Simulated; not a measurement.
Here is a calculation.

The input input.yaml:

```yaml
crystal:
  lattice:
    - [3.25094, 0.0, 0.0]
    - [0.0, 3.25094, 0.0]
    - [0.0, 0.0, 4.9474]
  atoms:
    - { symbol: In, position: [0.0, 0.0, 0.0] }
    - { symbol: In, position: [0.5, 0.5, 0.5] }
kpoints:
  mp_grid: { grid: [8, 8, 6] }
  band_path:
    path:
      - [0.0, 0.0, 0.0]
      - [0.0, 0.5, 0.0]
      - [0.5, 0.5, 0.0]
      - [0.0, 0.0, 0.0]
      - [0.0, 0.0, 0.5]
      - [0.0, 0.5, 0.5]
      - [0.5, 0.5, 0.5]
      - [0.0, 0.0, 0.5]
    npoints: 6
scf:
  occupations: { method: gaussian, width: 0.1 }
hamiltonian:
  xc: r2scan
  pseudopotentials: { kind: all_electron, lapw: { basis_error: 0.001 } }
output:
  forces: true
  stress: true
  eigenvalues: true
```

Potentials or basis: all-electron LAPW, scalar-relativistic.

Run with:

```bash
$ dft run input.yaml --threads 1 --pin off --max-ram 3072MiB --backend cpu --events-out ev --progress --plain --runs-dir out
```

Problem. What does it give for the pressure?

Solution. 0.3 GPa.

Problem. Estimate the band gap along the path.

Solution. None (metal or under the smearing width).

Levels at the corners of the path, in eV from the Fermi level:
| point | band 19 | band 20 | band 21 | band 22 | band 23 | band 24 |
| --- | --- | --- | --- | --- | --- | --- |
| Γ | -10.06 | -2.98 | -2.92 | 4.96 | 4.96 | 8.39 |
| X | -5.93 | -5.93 | 1.01 | 1.01 | 1.60 | 1.60 |
| M | -2.21 | -2.21 | -1.58 | -1.58 | 3.64 | 3.64 |
| Γ | -10.06 | -2.98 | -2.92 | 4.96 | 4.96 | 8.39 |
| Z | -8.29 | -8.29 | 5.51 | 5.51 | 7.01 | 7.01 |
| R | -4.49 | -4.49 | -3.61 | -3.61 | 7.93 | 7.93 |
| A | -1.13 | -1.13 | -0.20 | -0.20 | -0.20 | -0.20 |
| Z | -8.29 | -8.29 | 5.51 | 5.51 | 7.01 | 7.01 |

Caveat: the k mesh is thin for a metal, which can move the energy by tens of meV per atom; spin-orbit coupling is left out, which moves the levels of the heavy elements.

The r2SCAN band structure behind this (2 atoms in its input) took 29 s on one thread of Intel Xeon at 2.7 GHz, with a peak memory of 0.44 GiB. The host was shared with other jobs. The program was a development build.
